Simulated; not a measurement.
Runs of the program on Ti2Ag. The cell holds a slab with vacuum, 6 atoms: a = 2.945 Å, b = 2.945 Å, c = 24.968 Å, α = 90.00°, β = 90.00°, γ = 90.00°.

```tsv
level	cutoff (eV)	gap on the mesh (eV)	largest force (eV/Å)	work function (eV)
revPBE	420	none	0.12	3.76
RPBE	420	none	0.12	3.75
BLYP	420	none	0.19	3.59
LDA	420	none	0.61	(a)
PBE	420	none	0.13	3.91
r2SCAN	500	none	0.20	3.89
PBEsol	420	none	(b)	3.98
```

Alike in all rows: task projected density of states; potentials or basis built-in PAW; no spin polarisation; cell the (0 0 1) slab of Ti2Ag, cut from the database cell, not relaxed; k mesh 9 × 9 × 1; smearing fermi-dirac 0.05 eV.

Estimate the missing entries.

(a) 4.17; (b) 0.39.

Caveats: the density of states is complete only up to the lowest level of the last band computed; the PAW data sets come from PBE, with cores solved anew for the run's functional, which leaves a small shift of forces and pressure (some runs).

A k mesh can miss the band edges, and the runs leave out spin-orbit coupling on Ag.

A gap of «none» marks a metal or a gap under the smearing width.

Time and hardware: 7 timed runs behind this (inputs of 6 atoms) took 17 to 34 s of wall time each (median 18 s), on 4 threads of Arm Neoverse V2. The hosts were shared, so the times are rough. The program was a development build.
